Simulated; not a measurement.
**La2NiO4 (I4/mmm): zero-pressure volume and bulk modulus with BLYP**

The task here is to estimate one member of a computed series from the others.

Method: DFT BLYP with U = 6.2 eV on Ni 3d, scalar-relativistic, plane waves, PAW.

3 further runs of the same task are left out: 1 that didn't finish, 2 set aside as unsound or not needed.

## Starting point

It takes space group I4/mmm (No. 139, tetragonal). The conventional cell has a = 3.909 Å, b = 3.909 Å, c = 12.469 Å, α = 90.00°, β = 90.00°, γ = 90.00°. La (site symmetry 4mm) has 5 O at 2.30 to 2.59 Å as nearest neighbours. Around Ni (site symmetry 4/mmm) lie 6 O at 1.95 to 2.23 Å. O (site symmetry mmm) has 2 Ni at 1.95 Å and 4 La at 2.59 Å as nearest neighbours. Around O (site symmetry 4mm) lie 1 Ni at 2.23 Å and 1 La at 2.30 Å.

Coordinates:

```xyz
7
Lattice="-1.9545 1.9545 6.2346 1.9545 -1.9545 6.2346 1.9545 1.9545 -6.2346" Properties=species:S:1:pos:R:3 pbc="T T T"
La    0.0000    0.0000    4.5315
La    0.0000    0.0000    7.9376
Ni    0.0000    0.0000    0.0000
O     0.0000    1.9545    0.0000
O     1.9545    0.0000    0.0000
O     0.0000    0.0000    2.2335
O     0.0000    0.0000   10.2357
```

At PBE+U (U_eff = 6.2 eV on Ni 3d), an earlier run found 3.14 GPa for this cell of 13.610 Å³/atom (8×8×8 mesh), mesh gap 0.38 eV, moments in the atoms' spheres Ni 1.67; O 0.07 μB. The cell is compressed at this level.

The first run:

The input, input.yaml:

```yaml
crystal:
  lattice:
    - [-1.9545482942, 1.9545482942, 6.234570689]
    - [1.9545482942, -1.9545482942, 6.234570689]
    - [1.9545482942, 1.9545482942, -6.234570689]
  atoms:
    - { symbol: La, position: [0.3634188471, 0.3634188471, 0.0] }
    - { symbol: La, position: [0.6365811529, 0.6365811529, 0.0] }
    - { symbol: Ni, position: [0.0, 0.0, 0.0], spin: 1.84 }
    - { symbol: O, position: [0.5, 0.0, 0.5] }
    - { symbol: O, position: [0.0, 0.5, 0.5] }
    - { symbol: O, position: [0.1791196683, 0.1791196683, 0.0] }
    - { symbol: O, position: [0.8208803317, 0.8208803317, 0.0] }
basis:
  ecutwfc: 420
  ecutrho_ratio: 4
kpoints:
  mp_grid: { grid: [8, 8, 8] }
hamiltonian:
  xc: blyp
  hubbard: { sites: [{ species: Ni, l: d, u_eff: 6.2 }] }
scf:
  occupations: { method: gaussian, width: 0.05 }
  lower_state_search: "off"
output:
  forces: true
  stress: true
  eigenvalues: true
  populations: true
magnetization:
  spin_polarized: true
relax:
  f_tol: 0.02
  max_steps: 40
  cell: { stress_tol: 0.2, fix: [volume] }
checkpoint:
  read: start.run
  write: ck
  compress: false
  write_wavefunctions: false
  write_every: 100000
```

start.run holds the state of a PBE+U run on this cell.

Run with:

```console
$ dft run input.yaml --threads 8 --pin off --max-ram 12288MiB --backend cpu --events-out ev --progress --plain --runs-dir out
```

Among the steps run: At the given cell; Stepping to 14.425 Å³/atom; Stepping to 14.462 Å³/atom; Volume × 0.98 of the new zero; Volume × 1.02 of the new zero; Volume × 0.96 of the new zero; Volume × 1.04 of the new zero.

One of the session's tables, all rows but one given; the rest of the session is left out.

It belongs to the step «Energy and pressure against volume». 

```
volume (Å³/atom)  energy (meV/atom)  pressure (GPa)
          13.883              10.03            5.78
          14.172               2.43            2.72
          14.462               0.00            0.00
          14.751                  ?               ?
          15.040               8.57           -4.57
```

Q: Estimate the row for volume (Å³/atom) = 14.751 from the others.

Worked estimate for «energy (meV/atom)». A straight line through the neighbours (14.462, 0.00) and (15.040, 8.57) gives 0.00 + (8.57 − 0.00) × (14.751 − 14.462) / (15.040 − 14.462) = 4.29; a parabola fitted to 3 rows on both sides gives 2.05.

As computed: energy (meV/atom): 2.22; pressure (GPa): -2.42. In «energy (meV/atom)» the line misses by +2.07 and the parabola by -0.17.

Wall-clock times with 7 atoms in the input, where recorded: BLYP+U fixed-volume relaxation (7 runs), 24 to 35 s each; PBE+U fixed-volume relaxation, 32 s. They ran on 8 threads of Arm Neoverse V2. Each time covers all that its run computed. The hosts were shared, and the program was a development build.
